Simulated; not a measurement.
Crystal: EuAl2Ge2.

```xyz
5
Lattice="4.2140 0.0000 0.0000 -2.1070 3.6494 0.0000 0.0000 0.0000 7.3200" Properties=species:S:1:pos:R:3 pbc="T T T"
Eu    0.0000    0.0000    0.0000
Ge    2.1070    1.2165    5.3553
Ge    0.0000    2.4330    1.9647
Al    2.1070    1.2165    2.6476
Al    0.0000    2.4330    4.6724
```

* Program: an electronic-structure code
* Task: relaxation of cell and atoms
* Functional: RPBE
* Potentials or basis: built-in PAW
* Cutoff: 420 eV (not typed: the program's choice for these potentials)
* k mesh: 7 × 7 × 4
* Occupations: fermi-dirac, width 0.05 eV
* Spin: collinear spin, ferromagnetic start
* Starting moments: [7.0, 0.0, 0.0, 0.0, 0.0] μB

At the start: volume 22.51 Å³/atom.

Question: Where does the relaxation end?

Answer: It ends after 5 steps and the volume is 23.09 Å³/atom (+2.6 %); space group P-3m1 (No. 164, to 0.05 Å); moment 6.85 μB per cell.

Step by step:
| step | energy change (eV) | largest force (eV/Å) | volume (Å³) |
| --- | --- | --- | --- |
| 1 | 0.0000 | 0.3777 | 112.57 |
| 2 | -0.0600 | 0.1133 | 114.84 |
| 3 | -0.0665 | 0.0254 | 115.30 |
| 4 | -0.0665 | 0.0056 | 115.47 |
| 5 | -0.0675 | 0.0056 | 115.47 |

Final structure:
```xyz
5
Lattice="4.2978 0.0000 0.0000 -2.1489 3.7220 0.0000 0.0000 0.0000 7.2185" Properties=species:S:1:pos:R:3 pbc="T T T"
Eu    0.0000    0.0000    0.0000
Ge    2.1489    1.2407    5.3051
Ge    0.0000    2.4813    1.9133
Al    2.1489    1.2407    2.6668
Al    0.0000    2.4813    4.5517
```

Caveat: the plane-wave basis is chosen anew once the cell has moved, so the energies of steps on either side of that aren't comparable; without U or exact exchange the f levels are misplaced, which can close gaps and shift moments and volumes; the PAW data sets come from PBE, with cores solved anew for the run's functional, which leaves a small shift of forces and pressure.

Cost: the RPBE cell relaxation behind this (5 atoms in its input) took 44 s of wall time on 2 threads of Intel Xeon Platinum 8175M (Skylake/Cascade Lake), with a peak memory of 0.6 GiB. Command: `dft run input.yaml --threads 2 --pin off --max-ram 5632MiB --backend cpu --events-out ev --progress --plain --runs-dir out`. The host was shared with other jobs. The program was a development build.
